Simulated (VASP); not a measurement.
# HCl (Cm) in VASP: further runs

One crystal, HCl, is run at these levels: LDA; tasks: single point.

Program: VASP 6.6.1. These are calculated values, not measurements. Logs are shortened: lines on timing, memory, paths and dates and some standing lists are left out, and cuts for length are marked.

### 1 The cell of the first run

It takes space group Cm (No. 8, monoclinic). The conventional cell has a = 7.205 Å, b = 4.251 Å, c = 4.344 Å, α = 90.00°, β = 127.08°, γ = 90.00°. Around H (site symmetry m) lie 1 Cl at 1.59 Å. Cl (site symmetry m) has 1 H at 1.59 Å as nearest neighbours.

The cell comes from a database or a generator and needn't be the stable form of this composition.

### 2 Single point, LDA (atom 2 (Cl) moved by (-0.150, +0.300) A along y and z)

Input file INCAR:

```
SYSTEM = HCl
PREC = Accurate ; ENCUT = 520
EDIFF = 1E-6 ; ISMEAR = 0
SIGMA = 0.05 ; LREAL = .FALSE.
LASPH = .TRUE. ; NELM = 100
ALGO = Normal ; ISIF = 2
LWAVE = .FALSE. ; LCHARG = .FALSE.
GGA = CA ; NBANDS = 11
```

Input file KPOINTS:

```
regular mesh
0
G
  8 8 8
  0 0 0
```

Input file POSCAR:

```
HCl
1.0
   -2.1253690000      2.8741810000      2.1719040000
    2.1253690000     -2.8741810000      2.1719040000
    2.1253690000      2.8741810000     -2.1719040000
H Cl
1 1
Direct
    0.6865240000      0.6865240000      0.0000000000
    1.0244454360      1.0505398260     -0.0260943900
```

Potentials or basis: VASP PAW LDA potentials, release 64 (H, Cl).

Started as:

```
> cat potpaw_LDA.64/H/POTCAR potpaw_LDA.64/Cl/POTCAR > POTCAR
> mpirun -np 1 vasp_std > vasp.out
```

OUTCAR:

```text
SYSTEM = HCl
   PREC = Accurate
   ENCUT = 520
   EDIFF = 1E-6
   ISMEAR = 0
   LREAL = .FALSE.
   LASPH = .TRUE.
   NELM = 100
   ISIF = 2
   GGA = CA

 ion  position               nearest neighbor table
   1  0.687  0.687  0.000-   2 1.59
   2  0.024  0.051  0.974-   1 1.59

  LATTYP: Found a body centered orthorhombic cell.
 ALAT       =     4.2507380000
 B/A-ratio  =     1.0218950215
 C/A-ratio  =     1.3523209382

  Lattice vectors:

 A1 = (  -2.1253690000,  -2.8741810000,   2.1719040000)
 A2 = (   2.1253690000,  -2.8741810000,  -2.1719040000)
 A3 = (   2.1253690000,   2.8741810000,   2.1719040000)

Analysis of symmetry for initial positions (statically):
=====================================================================
 Subroutine PRICEL returns:
 Original cell was already a primitive cell.

 Routine SETGRP: Setting up the symmetry group for a
 body centered orthorhombic supercell.

 Subroutine GETGRP returns: Found  2 space group operations
 (whereof  2 operations were pure point group operations)
 out of a pool of  8 trial point group operations.

The static configuration has the point symmetry C_1h.

Analysis of symmetry for dynamics (positions and initial velocities):
=====================================================================
 Subroutine PRICEL returns:
 Original cell was already a primitive cell.

 Routine SETGRP: Setting up the symmetry group for a
 body centered orthorhombic supercell.

 Subroutine GETGRP returns: Found  2 space group operations
 (whereof  2 operations were pure point group operations)
 out of a pool of  8 trial point group operations.

The dynamic configuration has the point symmetry C_1h.

 Subroutine INISYM returns: Found  2 space group operations
 (whereof  2 operations are pure point group operations),
 and found     1 'primitive' translations

----------------------------------------------------------------------------------------

                                     Primitive cell

  volume of cell :      53.0700

  direct lattice vectors                    reciprocal lattice vectors
    -2.125369000  2.874181000  2.171904000     0.000000000  0.173962600  0.230212753
     2.125369000 -2.874181000  2.171904000     0.235253267  0.000000000  0.230212753
     2.125369000  2.874181000 -2.171904000     0.235253267  0.173962600  0.000000000

  length of vectors
     4.182735563  4.182735563  4.182735563     0.288549646  0.329153477  0.292586886

  position of ions in fractional coordinates (direct lattice)
     0.686524000  0.686524000  0.000000000
     0.024445436  0.050539826  0.973905610

  ion indices of the primitive-cell ions
   primitive index   ion index
                 1           1
                 2           2

----------------------------------------------------------------------------------------

 KPOINTS: regular mesh

Automatic generation of k-mesh.
 Grid dimensions read from file:
 generate k-points for:    8    8    8

 Generating k-lattice:

  Cartesian coordinates                     Fractional coordinates (reciprocal lattice)
     0.000000000  0.021745325  0.028776594     0.125000000 -0.000000000  0.000000000
     0.029406658  0.000000000  0.028776594    -0.000000000  0.125000000  0.000000000
     0.029406658  0.021745325  0.000000000     0.000000000  0.000000000  0.125000000

  Length of vectors
     0.036068706  0.041144185  0.036573361

  Shift w.r.t. Gamma in fractional coordinates (k-lattice)
     0.000000000  0.000000000  0.000000000

 Subroutine IBZKPT returns following result:
 ===========================================

 Found    150 irreducible k-points:

 Following reciprocal coordinates:
            Coordinates               Weight
  0.000000  0.000000  0.000000      1.000000
  0.125000  0.000000  0.000000      2.000000
  0.000000  0.125000 -0.125000      2.000000
  0.250000  0.000000  0.000000      2.000000
  0.000000  0.250000 -0.250000      2.000000
  0.375000  0.000000 -0.000000      2.000000
[... 16 lines left out ...]
 -0.125000  0.125000  0.000000      4.000000
 -0.000000  0.250000  0.000000      4.000000
 [... further k-points ...]
   k-points           NKPTS =    150   k-points in BZ     NKDIM =    150   number of bands    NBANDS=     11
   number of dos      NEDOS =    301   number of ions     NIONS =      2
   total plane-waves  NPLWV =  32768
   dimension x,y,z NGX =    32 NGY =   32 NGZ =   32
   dimension x,y,z NGXF=    64 NGYF=   64 NGZF=   64
   ions per type =               1   1
   NGX,Y,Z   is equivalent  to a cutoff of  12.72, 12.72, 12.72 a.u.
   NGXF,Y,Z  is equivalent  to a cutoff of  25.44, 25.44, 25.44 a.u.
 SYSTEM =  HCl
   PREC   = accura    normal or accurate (medium, high low for compatibility)
   ISTART =      0    job   : 0-new  1-cont  2-samecut
   ICHARG =      2    charge: 1-file 2-atom 10-const
   ISPIN  =      1    spin polarized calculation?
   LNONCOLLINEAR =      F non collinear calculations
   LSORBIT =      F    spin-orbit coupling
   LASPH  =      T    aspherical Exc in radial PAW
   ENCUT  =  520.0 eV  38.22 Ry    6.18 a.u.   7.78  7.78  7.78*2*pi/ulx,y,z
   NELM   =    100;   NELMIN=  2; NELMDL= -5     # of ELM steps
   EDIFF  = 0.1E-05   stopping-criterion for ELM
   LREAL  =      F    real-space projection
   EDIFFG = 0.1E-04   stopping-criterion for IOM
   NSW    =      0    number of steps for IOM
   IBRION =     -1    ionic relax: 0-MD 1-quasi-New 2-CG
   NFREE  =      0    steps in history (QN), initial steepest desc. (CG)
   ISIF   =      2    stress and relaxation
   ISYM   =      2    0-nonsym 1-usesym 2-fastsym
   POTIM  = 0.5000    time-step for ionic-motion
   TEBEG  =    0.0;   TEEND  =   0.0 temperature during run
   PSTRESS=    0.0 pullay stress
   NELECT =       8.0000    total number of electrons
   NUPDOWN=      -1.0000    fix difference up-down
   EMIN   =  10.00;   EMAX   =-10.00  energy-range for DOS
   EFERMI =   0.00;   METHOD = LEGACY
   ISMEAR =     0;   SIGMA  =   0.05  broadening in eV -4-tet -1-fermi 0-gaus
   EFERMI_NEDOS =   21; number of points for ismear=-14 and -15
   IALGO  =     38    algorithm
   IMIX   =      4    mixing-type and parameters
     AMIX     =   0.40;   BMIX     =  1.00
     AMIX_MAG =   1.60;   BMIX_MAG =  1.00
  volume/ion in A,a.u.               =      26.53       179.07
  Fermi-wavevector in a.u.,A,eV,Ry     =   0.871275  1.646471 10.328451  0.759120
  Thomas-Fermi vector in A             =   1.990359
   LORBIT       =      0    0 simple, 1 ext, 2 COOP (PROOUT), +10 PAW based schemes
   GGA     = CA    functional components
   LHFCALC =     F    Hartree Fock is set to
   AEXX    =    0.0000 exact exchange contribution
   IVDW    =     0    specifies the selected vdW correction
   LEPSILON=     F    determine dielectric tensor
   LRPA    =     F    only Hartree local field effects (RPA)
 non-spin polarized calculation
 Gauss-broadening in eV      SIGMA  =   0.05
  energy-cutoff  :      520.00
  volume of cell :       53.07
 maximum number of plane-waves:      1444
   NGX = 15   NGY = 15   NGZ = 15

 number of electron       8.0000000 magnetization

 Free energy of the ion-electron system (eV)
  ---------------------------------------------------
  ext. energy  EPLUGINS =         0.00000000
  ---------------------------------------------------
  free energy    TOTEN  =        -5.70958896 eV

  energy without entropy =       -5.70958896  energy(sigma->0) =       -5.70958896

 E-fermi :  -3.5349     XC(G=0):  -6.7337

 val. band max:       -3.8186505513   @ k =   0.0000   0.0000   0.0000
 cond. band min:      -0.9211549640   @ k =   0.0000   0.0000   0.0000
 fundamental gap:      2.8974955873
 Fermi energy:        -3.5349415352

 k-point     1 :       0.0000    0.0000    0.0000
  band No.  band energies     occupation
      1     -16.8749      2.00000
      2      -6.5248      2.00000
      3      -3.8333      2.00000
      4      -3.8187      2.00000
      5      -0.9212      0.00000
      6       4.1311      0.00000
      7       7.7306      0.00000
      8       8.4950      0.00000
      9       9.6217      0.00000
     10      10.4489      0.00000
     11      10.6299      0.00000

 k-point     2 :       0.1250    0.0000    0.0000
  band No.  band energies     occupation
      1     -16.8469      2.00000
      2      -6.7267      2.00000
      3      -3.9355      2.00000
      4      -3.8405      2.00000
      5      -0.4850      0.00000
      6       4.2544      0.00000
      7       7.2897      0.00000
      8       8.3869      0.00000
      9       9.4390      0.00000
     10       9.9997      0.00000
     11      11.4001      0.00000

 k-point     3 :       0.0000    0.1250   -0.1250
  band No.  band energies     occupation
      1     -16.8454      2.00000
      2      -6.7569      2.00000
      3      -3.9013      2.00000
      4      -3.8418      2.00000
      5      -0.4652      0.00000
      6       4.1617      0.00000
      7       7.4700      0.00000
      8       8.5381      0.00000
      9       9.2627      0.00000
     10       9.9516      0.00000
     11      11.3568      0.00000
[... 267 lines left out ...]
 k-point    23 :      -0.1250    0.1250    0.0000
  band No.  band energies     occupation
      1     -16.8536      2.00000
      2      -6.5461      2.00000
      3      -4.0380      2.00000
      4      -3.8417      2.00000
      5      -0.7936      0.00000
      6       4.2566      0.00000
      7       7.7832      0.00000
      8       8.0931      0.00000
      9       9.4005      0.00000
     10      10.3521      0.00000
     11      11.0930      0.00000

 k-point    24 :      -0.0000    0.2500    0.0000
  band No.  band energies     occupation
      1     -16.7567      2.00000
      2      -7.1707      2.00000
      3      -4.1797      2.00000
      4      -4.0295      2.00000
      5       0.6582      0.00000
      6       4.4790      0.00000
      7       6.1990      0.00000
      8       7.5571      0.00000
      9       9.1813      0.00000
     10      10.8490      0.00000
     11      12.6601      0.00000

 [... further k-points ...]

------------------------ aborting loop because EDIFF is reached ----------------------------------------

  FORCE on cell =-STRESS in cart. coord.  units (eV):
  Direction    XX          YY          ZZ          XY          YZ          ZX
  --------------------------------------------------------------------------------------
  -------------------------------------------------------------------------------------
  Total       -0.3297305     -0.5262747     -6.5642956      0.0000000      0.6120336      0.0000000
  in kB       -9.9545271    -15.8881733   -198.1753512      0.0000000     18.4772260      0.0000000
  external PRESSURE =     -74.6726839 kB  Pullay stress =       0.0000000 kB

 VOLUME and BASIS-vectors are now :
 -----------------------------------------------------------------------------
  energy-cutoff  :      520.00
  volume of cell :       53.07
      direct lattice vectors                 reciprocal lattice vectors
    -2.125369000  2.874181000  2.171904000     0.000000000  0.173962600  0.230212753
     2.125369000 -2.874181000  2.171904000     0.235253267  0.000000000  0.230212753
     2.125369000  2.874181000 -2.171904000     0.235253267  0.173962600  0.000000000

 POSITION                                       TOTAL-FORCE (eV/Angst)
 -----------------------------------------------------------------------------------
      0.00000      0.00000      2.98213        -0.000000     -0.297296      3.822409
      2.12537      2.72418     -1.95237         0.000000      0.297296     -3.822409
 -----------------------------------------------------------------------------------
    total drift:                                0.000001      0.000101     -0.000291

  FREE ENERGIE OF THE ION-ELECTRON SYSTEM (eV)
  ---------------------------------------------------
  free  energy   TOTEN  =        -5.7095889567 eV

  energy  without entropy=       -5.7095889567  energy(sigma->0) =       -5.70958896
```

Run time: 52 s. Hardware: 1 thread of Intel Xeon Platinum 8488C (Sapphire Rapids), shared host; peak memory 0.19 GiB.

What came out:

* Free energy: -5.7096 eV
* Pressure: -7.5 GPa
* Largest force: 3.834 eV/Å
* Band gap on the k mesh: 2.90 eV, direct

Forces in eV/Å, atoms in the order of the input:
```
H    0.000 -0.297  3.822
Cl   0.000  0.297 -3.822
```

Caveat: forces of over 1 eV/Å show positions far from the minimum, so gaps and moduli don't describe the material at rest. A k mesh can miss the band edges.

### 3 Single point, LDA (atom 2 (Cl) moved by (-0.300, +0.150) A along y and z)

Input file INCAR:

```
PREC = Accurate
ENCUT = 520
EDIFF = 1E-6
ISMEAR = 0
SIGMA = 0.05
LREAL = False
LASPH = True
NELM = 100
ALGO = Normal
ISIF = 2
LWAVE = False
LCHARG = False
GGA = CA
NBANDS = 11
```

Input file KPOINTS:

```
Automatic mesh
0
Gamma
  8 8 8
```

Changes to POSCAR since step 2:

```diff
@@ -9,2 +9,2 @@
     0.6865240000      0.6865240000      0.0000000000
-    1.0244454360      1.0505398260     -0.0260943900
+    0.9638191330      1.0160079130     -0.0521887800
```

Potentials or basis: VASP PAW LDA potentials, release 64 (H, Cl).

Started as:

```
> cat potpaw_LDA.64/H/POTCAR potpaw_LDA.64/Cl/POTCAR > POTCAR
> mpirun -np 1 vasp_std > vasp.out
```

It took 34 s on 1 thread of Intel Xeon Platinum 8488C (Sapphire Rapids), shared host; peak memory 0.19 GiB.

Results (log left out):

```
Free energy            : -6.1634 eV
Pressure               : -5.6 GPa
Largest force          : 3.014 eV/Å
Band gap on the k mesh : 3.77 eV, direct
```

Forces on the atoms (eV/Å):
```
H    0.000 -0.540  2.965
Cl   0.000  0.540 -2.965
```

Stress tensor (GPa, compression positive):
```
 -0.94   0.00   0.00
  0.00  -1.82   2.94
  0.00   2.94 -14.04
```

Levels at points of the mesh, in eV from the valence-band top:
```csv
k point,band 2,band 3,band 4,band 5,band 6,band 7
"(0.00, 0.00, 0.00)",-3.11,-0.02,0.00,3.77,8.20,11.52
"(0.50, 0.00, 0.00)",-3.95,-0.61,-0.14,6.51,8.57,10.45
"(0.00, 0.50, 0.50)",-4.24,-0.29,-0.16,6.82,8.39,10.58
"(0.00, 0.50, 0.00)",-4.02,-0.64,-0.40,6.88,7.85,9.65
"(0.50, 0.50, 0.00)",-3.28,-1.13,-0.10,4.35,9.86,10.34
"(0.50, 0.50, 0.50)",-3.51,-1.00,-0.43,4.24,8.82,11.16
```

Caveat: forces of over 1 eV/Å show positions far from the minimum, so gaps and moduli don't describe the material at rest.
